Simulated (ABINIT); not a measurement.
# Cu (Fm-3m) in ABINIT: settings compared, part 2 of 2

ABINIT 10.8.3 (patched build). Earlier steps stand in the parts before.

### 3 Band structure, rPW86PBE

Input file run.abi:

```
# Datasets: ground state, then fixed potential
ndtset 2

# Pseudopotentials
pp_dirpath "./"
pseudos "Cu.GGA_PBE-JTH.xml"

# Structure
acell 4.8305009387 4.8305009387 4.8305009387
rprim
     0.0000000000     0.7071067812     0.7071067812
     0.7071067812     0.0000000000     0.7071067812
     0.7071067812     0.7071067812     0.0000000000
ntypat 1
znucl 29
natom 1
typat 1
xred
     0.0000000000     0.0000000000     0.0000000000

# Plane-wave basis
ecut 544.227725 eV
pawecutdg 40.0

# Exchange and correlation
ixc -144130

# Bands and occupations
occopt 3
tsmear 0.05 eV

# SCF cycle
nstep 100

# Output
iomode 3
prtwf 0
prteig 0
prtebands 0
prtden1 1

# Dataset 1
kptopt1 1
ngkpt1 13 13 13
nshiftk1 1
shiftk1 0.0 0.0 0.0
nband1 14
tolvrs1 1.0e-9

# Dataset 2: bands along G-X-W-K-G-L-U-W-L-K
iscf2 -2
getden2 1
nband2 18
nbdbuf2 2
tolwfr2 1.0e-12
kptopt2 -9
ndivsm2 6
prteig2 1
prtvol2 -3
kptbounds2
     0.0000000000     0.0000000000     0.0000000000
     0.5000000000     0.0000000000     0.5000000000
     0.5000000000     0.2500000000     0.7500000000
     0.3750000000     0.3750000000     0.7500000000
     0.0000000000     0.0000000000     0.0000000000
     0.5000000000     0.5000000000     0.5000000000
     0.6250000000     0.2500000000     0.6250000000
     0.5000000000     0.2500000000     0.7500000000
     0.5000000000     0.5000000000     0.5000000000
     0.3750000000     0.3750000000     0.7500000000
```

Potentials or basis: JTH PAW PBE v2.0.

Run with:

```
$ abinit run.abi > log 2>&1
```

run.abo:

```text
.Version 10.8.3 of ABINIT
 DATASET    1 : space group Fm -3 m (#225); Bravais cF (face-center cubic)
================================================================================
 Values of the parameters that define the memory need for DATASET  1.
     intxc =       0    ionmov =       0      iscf =      17    lmnmax =      18
     lnmax =       6     mgfft =      20  mpssoang =       3    mqgrid =    3001
     natom =       1  nloc_mem =       2    nspden =       1   nspinor =       1
    nsppol =       1      nsym =      48    n1xccc =       1    ntypat =       1
    occopt =       3   xclevel =       2
       mpw =         349          nfft =        8000          nkpt =          84
 PAW method is used; the additional fine FFT grid is defined by:
   mgfftf=        30    nfftf =     27000
================================================================================
================================================================================

 DATASET    2 : space group Fm -3 m (#225); Bravais cF (face-center cubic)
================================================================================
 Values of the parameters that define the memory need for DATASET  2.
     intxc =       0    ionmov =       0      iscf =      -2    lmnmax =      18
     lnmax =       6     mgfft =      20  mpssoang =       3    mqgrid =    3001
     natom =       1  nloc_mem =       2    nspden =       1   nspinor =       1
    nsppol =       1      nsym =      48    n1xccc =       1    ntypat =       1
    occopt =       3   xclevel =       2
       mpw =         360          nfft =        8000          nkpt =         103
 PAW method is used; the additional fine FFT grid is defined by:
   mgfftf=        30    nfftf =     27000
================================================================================
================================================================================

--------------------------------------------------------------------------------
------------- Echo of variables that govern the present computation ------------
--------------------------------------------------------------------------------
 -outvars: echo values of preprocessed input variables --------
            acell      4.8305009387E+00  4.8305009387E+00  4.8305009387E+00 Bohr
              amu      6.35460000E+01
             ecut      2.00000000E+01 Hartree
           getden1          0
           getden2          1
[... 1025 lines left out ...]

 Mean square residual over all n,k,spin=   40.667E-14; max=  99.900E-14
 reduced coordinates (array xred) for    1 atoms
       0.000000000000      0.000000000000      0.000000000000

 cartesian coordinates (angstrom) at end:
    1      0.00000000000000     0.00000000000000     0.00000000000000
 length scales=  4.830500938700  4.830500938700  4.830500938700 bohr
              =  2.556191012271  2.556191012271  2.556191012271 angstroms
 Eigenvalues (hartree) for nkpt= 103  k points:
 kpt#   1, nband= 18, wtk=  1.00000, kpt=  0.0000  0.0000  0.0000 (reduced coord)
  -3.88539   -2.31020   -2.31020   -2.31020   -0.07878    0.15465    0.15465    0.15465
   0.18492    0.18492    1.11003    1.19590    1.19590    1.19590    1.28720    1.28720
   1.28720    1.42349
 kpt#   2, nband= 18, wtk=  1.00000, kpt=  0.0294  0.0000  0.0294 (reduced coord)
  -3.88539   -2.31023   -2.31022   -2.31022   -0.07723    0.15419    0.15502    0.15502
   0.18450    0.18509    1.10370    1.17661    1.17661    1.18905    1.29687    1.30756
   1.30756    1.42862
 kpt#   3, nband= 18, wtk=  1.00000, kpt=  0.0588  0.0000  0.0588 (reduced coord)
  -3.88537   -2.31034   -2.31026   -2.31026   -0.07260    0.15280    0.15612    0.15612
   0.18326    0.18560    1.08787    1.13945    1.13945    1.17119    1.32266    1.34783
   1.34783    1.42701
 kpt#   4, nband= 18, wtk=  1.00000, kpt=  0.0882  0.0000  0.0882 (reduced coord)
  -3.88535   -2.31049   -2.31032   -2.31032   -0.06493    0.15058    0.15795    0.15795
   0.18127    0.18642    1.06781    1.09899    1.09899    1.14729    1.35930    1.37981
   1.39332    1.39332
 kpt#   5, nband= 18, wtk=  1.00000, kpt=  0.1176  0.0000  0.1176 (reduced coord)
[... 381 lines left out ...]
   0.20325    0.37754    0.43055    0.66543    0.88401    0.99790    1.46866    1.48533
   1.53041    1.74062
 kpt# 101, nband= 18, wtk=  1.00000, kpt=  0.4000  0.4000  0.7000 (reduced coord)
  -3.88477   -2.31324   -2.31243   -2.31125    0.11267    0.12172    0.15492    0.18237
   0.20302    0.40498    0.44095    0.61302    0.86067    0.98921    1.42677    1.53692
   1.56922    1.73232
 kpt# 102, nband= 18, wtk=  1.00000, kpt=  0.3875  0.3875  0.7250 (reduced coord)
  -3.88476   -2.31319   -2.31255   -2.31135    0.11075    0.11869    0.15936    0.18677
   0.20326    0.42774    0.45374    0.57113    0.84063    0.98186    1.37675    1.58320
   1.61551    1.73439
 kpt# 103, nband= 18, wtk=  1.00000, kpt=  0.3750  0.3750  0.7500 (reduced coord)
  -3.88475   -2.31328   -2.31250   -2.31141    0.10757    0.11644    0.16449    0.18990
   0.20428    0.42671    0.47746    0.55103    0.82424    0.97591    1.32787    1.61647
   1.65392    1.75450

== END DATASET(S) ==============================================================
================================================================================

 -outvars: echo values of variables after computation  --------
            acell      4.8305009387E+00  4.8305009387E+00  4.8305009387E+00 Bohr
           etotal1    -1.9808305747E+02
            fcart1    -0.0000000000E+00 -0.0000000000E+00 -0.0000000000E+00
            rprim      0.0000000000E+00  7.0710678120E-01  7.0710678120E-01
                       7.0710678120E-01  0.0000000000E+00  7.0710678120E-01
                       7.0710678120E-01  7.0710678120E-01  0.0000000000E+00
           strten1    -1.4093450870E-04 -1.4093450870E-04 -1.4093450870E-04
                       0.0000000000E+00  0.0000000000E+00  0.0000000000E+00
 Calculation completed.
```

It took 29 s on 1 thread of Arm Neoverse V1, shared host; peak memory 0.11 GiB.

What came out:

- Free energy: -5390.1146 eV
- Band gap on the k mesh: none (metal or under the smearing width)
- Valence electrons inside the program's atomic spheres: Cu 17.38 (radii [1.0588] Å)

Levels at the corners of the path, in eV from the Fermi level:
```csv
point,band 5,band 6,band 7,band 8,band 9,band 10,band 11,band 12,band 13,band 14
Γ,-9.57,-3.22,-3.22,-3.22,-2.40,-2.40,22.77,25.11,25.11,25.11
X,-5.09,-4.62,-1.84,-1.67,-1.67,1.33,6.87,12.92,12.92,17.51
W,-4.34,-3.73,-3.73,-2.44,-1.67,6.06,6.06,8.20,8.42,28.25
K,-4.50,-4.26,-2.95,-2.26,-1.87,4.18,5.56,7.56,15.00,19.13
Γ,-9.57,-3.22,-3.22,-3.22,-2.40,-2.40,22.77,25.11,25.11,25.11
L,-5.29,-3.26,-3.26,-1.82,-1.82,-1.16,3.51,21.19,21.88,21.88
U,-4.50,-4.26,-2.95,-2.26,-1.87,4.18,5.56,7.56,15.00,19.13
W,-4.34,-3.73,-3.73,-2.44,-1.67,6.06,6.06,8.20,8.42,28.25
L,-5.29,-3.26,-3.26,-1.82,-1.82,-1.16,3.51,21.19,21.88,21.88
K,-4.50,-4.26,-2.95,-2.26,-1.87,4.18,5.56,7.56,15.00,19.13
```
